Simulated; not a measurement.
## ZrTiN2 under changes of volume

One of the cells (11.124 Å³/atom); the others are scaled copies at fixed shape and fractional positions:

```
Zr Ti N
1.0
     3.15874    0.00000    0.00000
     0.00000    3.15874    0.00000
     0.00000    0.00000    4.45966
Zr Ti N
1 1 2
Direct
  0.00000 0.00000 0.00000
  0.50000 0.50000 0.50000
  0.50000 0.50000 0.00000
  0.00000 0.00000 0.50000
```

The cell comes from a database or a generator and needn't be the stable form of this composition.

```yaml
Program: an electronic-structure code
Functional: PBE
Potentials_or_basis: built-in PAW
Cutoff: "420 eV (not typed: the program's choice for these potentials)"
k_mesh: 8 × 8 × 6
Occupations: fermi-dirac, width 0.05 eV
Spin: no spin polarisation
```

```tsv
volume (Å³/atom)	energy over the lowest point (meV/atom)	pressure (GPa)
10.457	?	?
10.679	7.48	8.3
10.902	0.00	2.6
11.124	0.05	-2.5
11.347	6.91	-7.2
11.569	19.87	-11.3
11.792	38.31	-15.1
```

Q: What does the run at 10.457 Å³/atom give?

A: Energy over the lowest point 23.37 meV/atom; pressure 14.7 GPa.

Worked out: A Birch-Murnaghan fit of order 3 (a polynomial in V^(-2/3)) to the other rows has its minimum at 11.01 Å³/atom with B0 = V·E''(V) = 255 GPa and B' = 4.3 at fixed shape and positions, which overstates the stiffness. It gives 23.34 meV/atom at 10.457 Å³/atom, against the run's 23.37, and -dE/dV = 14.7 GPa, against 14.7.

Energies are extrapolated to zero smearing.

Cost: 7 timed runs behind this (PBE single point; inputs of 4 atoms) took 2.1 to 2.9 s of wall time each (median 2.8 s), on one thread of Intel Xeon at 2.3 GHz. Launch command: `dft run input.yaml --threads 1 --pin off --max-ram 3584MiB --backend cpu --events-out ev --progress --plain --runs-dir out`. The hosts were shared, and the program was a development build.
